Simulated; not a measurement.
## Calculated ¹³⁵Ba NMR of the central transition for BaN2O6

Cell: a COD entry, ions relaxed with PBE at fixed cell.

```
Ba N O
1.0
     8.12600    0.00000    0.00000
     0.00000    8.12600    0.00000
     0.00000    0.00000    8.12600
Ba N O
4 8 24
Direct
  0.00012 0.00012 0.00012
  0.49988 0.99988 0.50012
  0.50012 0.49988 0.99988
  0.99988 0.50012 0.49988
  0.35187 0.35187 0.35187
  0.14813 0.64813 0.85187
  0.85187 0.14813 0.64813
  0.64813 0.85187 0.14813
  0.64755 0.64755 0.64755
  0.85245 0.35245 0.14755
  0.14755 0.85245 0.35245
  0.35245 0.14755 0.85245
  0.28553 0.29122 0.47857
  0.21447 0.70878 0.97857
  0.78553 0.20878 0.52143
  0.71447 0.79122 0.02143
  0.47857 0.28553 0.29122
  0.97857 0.21447 0.70878
  0.52143 0.78553 0.20878
  0.02143 0.71447 0.79122
  0.29122 0.47857 0.28553
  0.70878 0.97857 0.21447
  0.20878 0.52143 0.78553
  0.79122 0.02143 0.71447
  0.71371 0.70843 0.52085
  0.78629 0.29157 0.02085
  0.21371 0.79157 0.47915
  0.28629 0.20843 0.97915
  0.52085 0.71371 0.70843
  0.02085 0.78629 0.29157
  0.47915 0.21371 0.79157
  0.97915 0.28629 0.20843
  0.70843 0.52085 0.71371
  0.29157 0.02085 0.78629
  0.79157 0.47915 0.21371
  0.20843 0.97915 0.28629
```

Atom numbers follow the list; atoms alike are taken as one site, whose name carries the number of the first.

Method: Kohn–Sham DFT, PBE, plane waves and PAW, scalar-relativistic, 420 eV cutoff, Γ-centred 3×3×3 k-points, Fermi–Dirac smearing 0.02 eV.

¹³⁵Ba has I = 3/2 and Q = 153.0 mb (Pyykkö 2018); at 18.8 T its Larmor frequency is ν₀ = 80.1 MHz (from the bare nuclear moment; shielding lowers the observed one by a per cent or two). Only the quadrupole interaction is simulated: positions count from each site's isotropic chemical shift, and J coupling is left out, as are shift anisotropy and dipolar coupling, which fast spinning averages.

(1) Simulate the second-order pattern (fast magic-angle spinning, Gaussian broadening 3 kHz) of site Ba (12 O at 2.88–2.94 Å).

Answers

(1) The calculation gives C_Q = -8.09 MHz and η = 0.00, so ν_Q = 4.04 MHz and the centre of gravity lies at -255 ppm (-20.4 kHz).

| offset (kHz) | height |
| --- | --- |
| -52.86 | 1 |
| -50.78 | 4 |
| -48.69 | 6 |
| -46.60 | 6 |
| -44.52 | 7 |
| -42.43 | 7 |
| -40.35 | 7 |
| -38.26 | 7 |
| -36.18 | 8 |
| -34.09 | 19 |
| -32.00 | 69 |
| -29.92 | 77 |
| -27.83 | 57 |
| -25.75 | 49 |
| -23.66 | 46 |
| -21.58 | 45 |
| -19.49 | 45 |
| -17.40 | 46 |
| -15.32 | 50 |
| -13.23 | 56 |
| -11.15 | 70 |
| -9.06 | 100 |
| -6.98 | 77 |
| -4.89 | 12 |

An axis of threefold or higher order runs through Ba, so V_zz lies along it and η is zero.

Without spin–orbit coupling (the program notes it for Ba) the gradients can shift by some per cent, and by up to a factor of two, as the program warns. The database positions were far from equilibrium, so the relaxed structure may not be the compound's real one.

Timing: the run behind this (36 atoms in its input) took 92 s on one thread of AMD EPYC 9R45 (Zen 5). Command: `dft run input.yaml --threads 1 --pin off --max-ram 3072MiB --backend cpu --events-out ev --progress --plain --runs-dir out`. The host was shared, so the time is rough. The program was a development build.
